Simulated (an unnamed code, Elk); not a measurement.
## How settings move the results for Ti

```
Ti
1.0
     2.95000    0.00000    0.00000
    -1.47500    2.55477    0.00000
     0.00000    0.00000    4.68600
Ti
2
Direct
  0.33333 0.66667 0.25000
  0.66667 0.33333 0.75000
```

Atom numbers follow the list: Ti1, Ti2.

The cell is COD entry 9008517, as deposited and not checked against the literature; nothing was relaxed.

Sphere radii of the base run: Ti 2.40 bohr.

Theory: DFT, PBE, all-electron APW+lo, Dirac cores, scalar-relativistic bands (Elk 11.2.3 with local patches).

The runs use a Γ-centred 13×13×7 k mesh, Fermi–Dirac smearing of 0.0816 eV, R·Kmax = 8 on the mean sphere radius, lmax = 10, no spin polarisation; the unnamed code's LAPW agrees with Elk's plain run of this crystal in finding no gap (where the two part, Elk's levels and gaps are left out). One setting is then changed at a time.

```csv
lmaxo,free energy less the base's (meV/atom),Vzz Ti2 (10²¹ V/m²),Ti1 1s below the Fermi level (eV),charge in the sphere of Ti1 (e),loops,basis size at Γ
7 (base),0.0,1.68,4862.22,20.334,16,171
4,-1.3,1.71,4862.23,20.335,16,171
5,-0.3,1.67,4862.22,20.334,16,171
9,0.2,1.68,4862.22,20.334,16,171
```

Wall times with 2 atoms in the input: unnamed code, 16 s, on one thread of Arm Neoverse N1 (where recorded). The times give a sense of scale. Some hosts were shared with other jobs. The unnamed code was a development build.
